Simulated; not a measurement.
The system is MnSe.

```
CELL_PARAMETERS angstrom
0.00000 2.73429 2.73429
2.73429 0.00000 2.73429
2.73429 2.73429 0.00000
ATOMIC_POSITIONS crystal
Se 0.50000 0.50000 0.50000
Mn 0.00000 0.00000 0.00000
```

The cell is a database's computed one.

Base run:

* Program: an electronic-structure code
* Functional: PBE
* Potentials or basis: all-electron LAPW, scalar-relativistic
* Cutoff: 232 eV (chosen from the basis error)
* Basis error allowed: 0.001 eV/atom
* k mesh: 8 × 8 × 8
* Occupations: gaussian, width 0.011 eV
* Spin: collinear spin, ferromagnetic start
* Starting moments: [0.0, 4.0] μB

Its results: pressure -2.5 GPa; net moment 4.71 μB per cell; site moments Se +0.12; Mn +4.42 μB.

Problem. The run is repeated on the same cell with these changes: functional from PBE to PBEsol; occupations from gaussian, width 0.011 eV to fermi-dirac, width 0.05 eV. What comes out?

Solution. Pressure -6.2 GPa; net moment 4.69 μB per cell; site moments Se +0.12; Mn +4.40 μB.

Caveats: a cell with one magnetic atom can't hold antiferromagnetic order, which such compounds often take.

Wall-clock times with 2 atoms in the input: PBE single point, 11 s; PBEsol band structure, 15 s. They ran on 2 threads of Arm Neoverse V2. The times give a sense of scale, and aren't a controlled comparison. The hosts were shared, and the program was a development build.
